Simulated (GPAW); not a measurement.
# InTe (Fm-3m) in GPAW: settings compared

The runs below take InTe through equation of state, band structure, with RPBE+D4, LDA.

All numbers are computed with GPAW 26.7.0; they aren't measurements. Logs are shortened: lines on timing, memory, paths and dates and some standing lists are left out, and cuts for length are marked. The log counts tension as positive stress, the text compression.

## (1) The crystal as given

Symmetry: Fm-3m, No. 225, cubic system. Conventional cell: a = 6.160 Å, b = 6.160 Å, c = 6.160 Å, α = 90.00°, β = 90.00°, γ = 90.00°. Around Te (site symmetry m-3m) lie 6 In at 3.08 Å. In (site symmetry m-3m) has 6 Te at 3.08 Å as nearest neighbours.

## (2) Equation of state, RPBE+D4

Contents of run.py:

```python
from ase import Atoms
from ase.calculators.mixing import SumCalculator
from ase.eos import EquationOfState
from ase.io import Trajectory
from ase.units import GPa
from dftd4.ase import DFTD4
from gpaw import GPAW, PW

atoms = Atoms(['Te', 'In'],
              cell=[[0.0, 3.08, 3.08],
                    [3.08, 0.0, 3.08],
                    [3.08, 3.08, 0.0]],
              scaled_positions=[[0.5, 0.5, 0.5],
                                [0.0, 0.0, 0.0]],
              pbc=True)

traj = Trajectory('eos.traj', 'w')
volumes, energies = [], []
for x in [0.94, 0.96, 0.98, 1.0, 1.02, 1.04, 1.06]:
    a = atoms.copy()
    a.set_cell(atoms.cell * x**(1 / 3), scale_atoms=True)
    calc = GPAW(mode=PW(600),
                xc='RPBE',
                kpts={'size': (6, 6, 6), 'gamma': True},
                occupations={'name': 'fermi-dirac', 'width': 0.05},
                nbands=18,
                convergence={'density': 1e-05, 'energy': 1e-05},
                maxiter=150,
                txt=f'eos-{x:.2f}.txt')
    a.calc = SumCalculator([calc, DFTD4(method='rpbe')])
    energies.append(a.get_potential_energy())
    volumes.append(a.get_volume())
    p = -a.get_stress()[:3].mean() / GPa
    calc.write(f'eos-{x:.2f}.gpw')
    traj.write(a)
    print(f'{x:.2f} {volumes[-1]:10.4f} A^3 {energies[-1]:14.6f} eV {p:9.3f} GPa', flush=True)

v0, e0, B = EquationOfState(volumes, energies, eos='birchmurnaghan').fit()
print(f'V0 = {v0:.4f} A^3, E0 = {e0:.6f} eV, B0 = {B / GPa:.2f} GPa')
```

Potentials or basis: the program's PAW data sets (release 1.2.1) made for this functional, pw.

Run with:

```console
$ OMP_NUM_THREADS=1 python run.py
```

Output:

```text
__  _  _
 | _ |_)|_||  |
 |__||  | ||/\| - 26.7.0

Input parameters:
  mode=PW(ecut=600.0),
  convergence={'density': 1e-05, 'energy': 1e-05},
  kpts=MonkhorstPack(size=(6, 6, 6), gamma=True),
  maxiter=150,
  nbands=18,
  occupations=Occupations(name='fermi-dirac', width=0.05),
  xc=XC(name='RPBE')

Diagonalizing LCAO Hamiltonian
Converting LCAO to pw mode

                Te

       In

Atoms  # Å, Bohr magnetons
|   | symbol |        x |        y |        z |    initial magnetic moments |
|---|--------|----------|----------|----------|-----------------------------|
| 0 |     Te | 3.038373 | 3.038373 | 3.038373 | ( 0.0000,  0.0000,  0.0000) |
| 1 |     In | 0.000000 | 0.000000 | 0.000000 | ( 0.0000,  0.0000,  0.0000) |

Unit cell  # Å
| periodic |        x |        y |        z |  lengths |    angles |
|----------|----------|----------|----------|----------|-----------|
|      yes | 0.000000 | 3.038373 | 3.038373 | 4.296909 | 60.000000 |
|      yes | 3.038373 | 0.000000 | 3.038373 | 4.296909 | 60.000000 |
|      yes | 3.038373 | 3.038373 | 0.000000 | 4.296909 | 60.000000 |

Number of symmetries: 48
Symmetry operations  # r_c * U_cc + t_c -> r_c
|    | kind |            matrix            |
|----|------|------------------------------|
|  0 |  σ   |  1, 0, 0,  1, 0,-1,  1,-1, 0 |
|  1 |  C2  |  1, 0, 0,  1,-1, 0,  1, 0,-1 |
|  2 |  E   |  1, 0, 0,  0, 1, 0,  0, 0, 1 |
|  3 |  σ   |  1, 0, 0,  0, 0, 1,  0, 1, 0 |
|  4 |  C4  |  1, 0,-1,  1, 0, 0,  1,-1, 0 |
|  5 |  S6  |  1, 0,-1,  1,-1, 0,  1, 0, 0 |
|  6 |  σ   |  1, 0,-1,  0, 1,-1,  0, 0,-1 |
|  7 |  C3  |  1, 0,-1,  0, 0,-1,  0, 1,-1 |
|  8 |  S6  |  1,-1, 0,  1, 0, 0,  1, 0,-1 |
|  9 |  C4  |  1,-1, 0,  1, 0,-1,  1, 0, 0 |
| 10 |  C3  |  1,-1, 0,  0,-1, 1,  0,-1, 0 |
| 11 |  σ   |  1,-1, 0,  0,-1, 0,  0,-1, 1 |
| 12 |  σ   |  0, 1, 0,  1, 0, 0,  0, 0, 1 |
| 13 |  C4  |  0, 1, 0,  0, 1,-1, -1, 1, 0 |
| 14 |  C3  |  0, 1, 0,  0, 0, 1,  1, 0, 0 |
| 15 |  S6  |  0, 1, 0, -1, 1, 0,  0, 1,-1 |
| 16 |  C2  |  0, 1,-1,  1, 0,-1,  0, 0,-1 |
| 17 |  σ   |  0, 1,-1,  0, 1, 0, -1, 1, 0 |
| 18 |  S4  |  0, 1,-1,  0, 0,-1,  1, 0,-1 |
| 19 |  C4  |  0, 1,-1, -1, 1, 0,  0, 1, 0 |
| 20 |  C3  |  0, 0, 1,  1, 0, 0,  0, 1, 0 |
| 21 |  σ   |  0, 0, 1,  0, 1, 0,  1, 0, 0 |
| 22 |  S6  |  0, 0, 1,  0,-1, 1, -1, 0, 1 |
| 23 |  C4  |  0, 0, 1, -1, 0, 1,  0,-1, 1 |
| 24 |  S4  |  0, 0,-1,  1, 0,-1,  0, 1,-1 |
| 25 |  C3  |  0, 0,-1,  0, 1,-1,  1, 0,-1 |
| 26 |  C2  |  0, 0,-1,  0,-1, 0, -1, 0, 0 |
| 27 |  S6  |  0, 0,-1, -1, 0, 0,  0,-1, 0 |
| 28 |  S4  |  0,-1, 1,  1,-1, 0,  0,-1, 0 |
| 29 |  C4  |  0,-1, 1,  0, 0, 1, -1, 0, 1 |
| 30 |  C2  |  0,-1, 1,  0,-1, 0,  1,-1, 0 |
| 31 |  σ   |  0,-1, 1, -1, 0, 1,  0, 0, 1 |
| 32 |  C3  |  0,-1, 0,  1,-1, 0,  0,-1, 1 |
| 33 |  S6  |  0,-1, 0,  0, 0,-1, -1, 0, 0 |
| 34 |  S4  |  0,-1, 0,  0,-1, 1,  1,-1, 0 |
| 35 |  C2  |  0,-1, 0, -1, 0, 0,  0, 0,-1 |
| 36 |  C2  | -1, 1, 0,  0, 1, 0,  0, 1,-1 |
| 37 |  S6  | -1, 1, 0,  0, 1,-1,  0, 1, 0 |
| 38 |  S4  | -1, 1, 0, -1, 0, 1, -1, 0, 0 |
| 39 |  C3  | -1, 1, 0, -1, 0, 0, -1, 0, 1 |
| 40 |  S6  | -1, 0, 1,  0, 0, 1,  0,-1, 1 |
| 41 |  C2  | -1, 0, 1,  0,-1, 1,  0, 0, 1 |
| 42 |  C3  | -1, 0, 1, -1, 1, 0, -1, 0, 0 |
| 43 |  S4  | -1, 0, 1, -1, 0, 0, -1, 1, 0 |
| 44 |  C2  | -1, 0, 0,  0, 0,-1,  0,-1, 0 |
| 45 |  i   | -1, 0, 0,  0,-1, 0,  0, 0,-1 |
| 46 |  σ   | -1, 0, 0, -1, 1, 0, -1, 0, 1 |
| 47 |  C2  | -1, 0, 0, -1, 0, 1, -1, 1, 0 |

BZ-sampling:
  Number of BZ points: 216
  Number of IBZ points: 16

  Monkhorst-Pack size: [6, 6, 6]
  Monkhorst-Pack shift: [0.08333333333333333, 0.08333333333333333, 0.08333333333333333]

K-points  # in reciprocal-cell coordinates
|     |                                coordinates |     weight |
|-----|--------------------------------------------|------------|
|   0 | (  0.00000000,   0.00000000,   0.00000000) | 0.00462963 |
|   1 | (  0.16666667,   0.16666667,   0.00000000) | 0.02777778 |
|   2 | (  0.16666667,   0.16666667,   0.16666667) | 0.03703704 |
|   3 | (  0.33333333,   0.16666667,   0.16666667) | 0.05555556 |
|   4 | (  0.33333333,   0.33333333,  -0.33333333) | 0.05555556 |
|   5 | (  0.33333333,   0.33333333,   0.00000000) | 0.02777778 |
|   6 | (  0.33333333,   0.33333333,   0.16666667) | 0.11111111 |
|   7 | (  0.33333333,   0.33333333,   0.33333333) | 0.03703704 |
|   8 | (  0.50000000,   0.33333333,  -0.33333333) | 0.11111111 |
|   9 | (  0.50000000,   0.33333333,  -0.16666667) | 0.05555556 |
| ... |                                            |            |
|  15 | (  0.50000000,   0.50000000,   0.50000000) | 0.01851852 |

Plane wave coefficients: 1895
Cutoff: 600.0 eV

Spin-components: 1 (collinear spins)
Bands:           18
Projectors:      11
Spin-degeneracy: 2
Datatype:        complex128

Parallelization:
  kpt:    1
  domain: 1
  band:   1

Density:
  Valence electrons: 19.0
  Components: 1
  Grid points: [25 25 25]
  Charge: 0.0  # |e|

Potential:
  Grid points: [25 25 25]

species:
  Te:
    name:    Tellurium
    Z:       52.0
    valence: 6
    core:    46
    charge:  0.0  # [|e|]
    compensation charges:
      type: gauss
      rc: 0.36  # [Å]
      lmax: 2
    cutoffs:
      filter: 2.09  # [Å]
      core: 3.17  # [Å]
    projectors
    | kind |    occ | energy [eV] | rcut [Å] |
    |------|--------|-------------|----------|
    |   5s |  2.000 |     -15.026 |    1.180 |
    |   5p |  4.000 |      -5.917 |    1.196 |
    |    s |        |      12.185 |    1.180 |
    |    p |        |      21.294 |    1.196 |
    |    d |        |       0.000 |    1.238 |

    Using partial waves for Te as LCAO basis

  In:
    name:    Indium
    Z:       49.0
    valence: 13
    core:    36
    charge:  0.0  # [|e|]
    compensation charges:
      type: gauss
      rc: 0.36  # [Å]
      lmax: 2
    cutoffs:
      filter: 2.09  # [Å]
      core: 2.48  # [Å]
    projectors
    | kind |    occ | energy [eV] | rcut [Å] |
    |------|--------|-------------|----------|
    |   5s |  2.000 |      -8.122 |    1.185 |
    |   5p |  1.000 |      -2.465 |    1.244 |
    |   4d | 10.000 |     -18.638 |    1.148 |
    |    s |        |      19.089 |    1.185 |
    |    p |        |      24.746 |    1.244 |
    |    d |        |       8.573 |    1.148 |

    Using partial waves for In as LCAO basis

Reference energy: -344784.103474  # eV

eigensolver:
  PPCG
  Converge bands: occupied
  niter=2

density mixing:
  MSR1-Mixer
  Pratt-step length: 0.05
  Maximum mixing coefficient: 0.75
  Old densities: 10
  SVD Regularization: 0.005
  Good broyden scale: 1.0
  Trust region scale: 1.0
  Backstep threshold: 4.0
  History deletion threshold: 6.0
  Fourier metric: weight=20.0, sigma=0.015

occupation numbers:
  Fermi-Dirac:
    width: 0.0500  # eV

poisson solver:
  ecut: 4800.0  # eV

xc functional:
  name: RPBE with 2 nearest neighbor stencil

convergence criteria:
- Maximum integral of absolute [dens]ity change: 1e-05 electrons / valence electron
- Maximum [total energy] change in last 3 cyles: 1e-05 eV / valence electron
- Maximum integral of absolute [eigenst]ate change: 4e-08 eV^2 / valence electron
maximum number of iterations: 150

SCF iterations
|iter     | |      energy | eigst |  dens |
|---------|-|-------------|-------|-------|
|iter:   1| |   -5.693527 | -0.28 |       |
|iter:   2| |   -5.687949 | -2.33 | -1.45 |
|iter:   3| |   -5.660701 | -2.38 | -1.48 |
|iter:   4| |   -5.663264 | -3.50 | -2.04 |
|iter:   5| |   -5.663691 | -4.53 | -2.58 |
|iter:   6| |   -5.663717 | -5.83 | -3.18 |
|iter:   7| |   -5.663717c| -7.48c| -4.21 |
|iter:   8| |   -5.663717c| -8.08c| -4.69 |
|iter:   9| |   -5.663717c| -8.63c| -5.67c|

Converged in 9 steps
Energy contributions relative to reference atoms: (reference = -344784.103474)

Energy contributions:
  Kinetic:          27.287013
  Coulomb:         -24.803759
  Zero:              0.309678
  External:          0.000000
  Xc:               -8.447218
  Entropy:          -0.018862
  Spinorbit:         0.000000
  ----------------------------
  Free energy:      -5.673148
  Extrapolated:     -5.663717

dipole moment: (-20.417162, -20.417162, -20.417162)  # |e|*Ang

Fermi level: 7.170
Eigenvalues  # (at kpt = [0.000, 0.000, 0.000])
| band index |      eig [eV] | occ [0-2] |
|------------|---------------|-----------|
|          0 |        -7.425 |     2.000 |
|        ... |               |           |
|          2 |        -7.400 |     2.000 |
|          3 |        -7.400 |     2.000 |
|          4 |        -7.400 |     2.000 |
|          5 |        -5.591 |     2.000 |
|          6 |         5.370 |     2.000 |
|          7 |         5.558 |     2.000 |
|          8 |         5.558 |     2.000 |
|          9 |         5.558 |     2.000 |
|         10 |        12.751 |     0.000 |
|         11 |        12.751 |     0.000 |
|         12 |        12.751 |     0.000 |
|         13 |        12.835 |     0.000 |
|         14 |        12.835 |     0.000 |
|         15 |        12.835 |     0.000 |
|         16 |        14.518 |     0.000 |
|         17 |        15.462 |     0.000 |

No gap
No difference between direct/indirect transitions

Stress tensor  # eV/Ang^3
|         x |         y |         z |
|-----------|-----------|-----------|
| -0.040824 |  0.000000 |  0.000000 |
|  0.000000 | -0.040824 |  0.000000 |
|  0.000000 |  0.000000 | -0.040824 |

# Writing to eos-0.96.gpw (mode='')
```

Wall time 58 s (1 thread of Arm Neoverse V2, shared host); peak memory 0.27 GiB.

What came out:

| Item | Value |
| --- | --- |
| Equilibrium volume | 29.07 Å³/atom |
| Bulk modulus | 46 GPa |
| Pressure derivative of the bulk modulus | 5.9 |

Energy against volume, from the lowest point:
```
volume (Å³/atom)  energy (meV/atom)
          27.465              14.55
          28.049               5.57
          28.634               0.90
          29.218               0.00
          29.802               2.42
          30.387               7.67
          30.971              15.39
```

Spin-orbit coupling is left out, which matters for the levels of Te.

## (3) Band structure, LDA

Contents of run.py:

```python
from ase.dft.bandgap import bandgap
from ase.io import read, write
from ase.units import GPa
from gpaw import GPAW, PW, setup_paths

setup_paths.insert(0, '.')

atoms = read('InTe.cif')

calc = GPAW(mode=PW(600),
            xc='LDA',
            kpts={'size': (6, 6, 6), 'gamma': True},
            occupations={'name': 'fermi-dirac', 'width': 0.05},
            nbands=18,
            convergence={'density': 1e-05, 'energy': 1e-05},
            maxiter=150,
            txt='gpaw.txt')
atoms.calc = calc
energy = atoms.get_potential_energy()
forces = atoms.get_forces()
stress = atoms.get_stress()
calc.write('gs.gpw')
write('result.traj', atoms)
print(f'Energy: {energy:.6f} eV')
print('Forces (eV/A):')
print(forces.round(4))
print('Stress (GPa):', (stress / GPa).round(3))
print('Fermi level:', round(calc.get_fermi_level(), 4), 'eV')
print(f'Gap: {bandgap(calc)[0]:.4f} eV, direct: {bandgap(calc, direct=True)[0]:.4f} eV')

path = atoms.cell.bandpath('GXWKGLUWLK,UX', npoints=80, eps=1e-4)
bs_calc = calc.fixed_density(kpts=path, symmetry='off', nbands=30,
                             convergence={'bands': 'CBM+6.0', 'eigenstates': 1e-6}, txt='bands.txt')
bs = bs_calc.band_structure()
bs.write('bs.json')
print(f'Gap on the path: {bandgap(bs_calc)[0]:.4f} eV')
```

Contents of InTe.cif:

```cif
data_InTe
_cell_length_a 4.35577777
_cell_length_b 4.35577777
_cell_length_c 4.35577777
_cell_angle_alpha 60.00000000
_cell_angle_beta 60.00000000
_cell_angle_gamma 60.00000000
_space_group_name_H-M_alt 'P1'
_space_group_name_Hall 'P 1'
_space_group_IT_number 1
loop_
_space_group_symop_operation_xyz
'x,y,z'
loop_
_atom_site_label
_atom_site_type_symbol
_atom_site_symmetry_multiplicity
_atom_site_Wyckoff_symbol
_atom_site_fract_x
_atom_site_fract_y
_atom_site_fract_z
_atom_site_occupancy
Te1 Te 1 a 0.5000000000 0.5000000000 0.5000000000 1
In1 In 1 a 0.0000000000 0.0000000000 0.0000000000 1
```

Potentials or basis: PAW data sets generated in the run's folder for this functional, pw.

Run with:

```console
$ gpaw-setup -f LDA In Te
$ OMP_NUM_THREADS=1 python run.py
```

It took 42 s on 1 thread of Arm Neoverse V2, shared host; peak memory 0.28 GiB.

Results (log left out):

| Quantity | Value |
| --- | --- |
| Free energy | -7.8634 eV |
| Pressure | -1.8 GPa |
| Band gap along the path | none (metal or under the smearing width) |

Levels at the corners of the path, in eV from the Fermi level:
```csv
point,band 7,band 8,band 9,band 10,band 11,band 12
Γ,-2.17,-1.41,-1.41,-1.41,5.44,5.44
X,-5.03,-3.91,-3.05,-3.05,3.03,7.02
W,-5.34,-4.21,-4.21,0.52,2.73,5.55
K,-5.57,-4.60,-2.52,-1.27,4.25,4.93
Γ,-2.17,-1.41,-1.41,-1.41,5.44,5.44
L,-6.81,-1.13,-1.13,1.27,2.13,2.13
U,-5.57,-4.60,-2.52,-1.27,4.25,4.93
W,-5.34,-4.21,-4.21,0.52,2.73,5.55
L,-6.81,-1.13,-1.13,1.27,2.13,2.13
K,-5.57,-4.60,-2.52,-1.27,4.25,4.93
U,-5.57,-4.60,-2.52,-1.27,4.25,4.93
X,-5.03,-3.91,-3.05,-3.05,3.03,7.02
```

Caveat: spin-orbit coupling is left out, which moves the levels of the heavy elements.
